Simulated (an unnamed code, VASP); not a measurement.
NbH2 in VASP and in the unnamed code

```
Nb H
1.0
     0.00000    2.24829    2.24829
     2.24829    0.00000    2.24829
     2.24829    2.24829    0.00000
Nb H
1 2
Direct
  0.00000 0.00000 0.00000
  0.25000 0.25000 0.25000
  0.75000 0.75000 0.75000
```

Alike in both runs: task relaxation of cell and atoms; functional LDA; k mesh 16 × 16 × 16; occupations gaussian, width 0.1 eV; no spin polarisation.

|  | VASP | unnamed code |
| --- | --- | --- |
| version | VASP 6.6.1 | unnamed code |
| potentials or method | VASP PAW LDA potentials, release 64 (Nb_sv, H) | scalar-relativistic, plane waves, PAW |
| plane-wave cutoff (eV) | 600 | 420 |
| valence electrons in the cell | 15 | 15 |

|  | VASP | unnamed code | unnamed code less VASP |
| --- | --- | --- | --- |
| gap on the k mesh at the Fermi level, each at its own relaxed structure (eV) | none | none | - |
| relaxed volume (Å³/atom) | 7.56 | 7.57 | +0.008 |
| relaxed cell length with the largest relative difference (Å) | 3.178 | 3.179 | +0.0012 |

A gap of «none» marks a metal or a gap that the smearing closes.
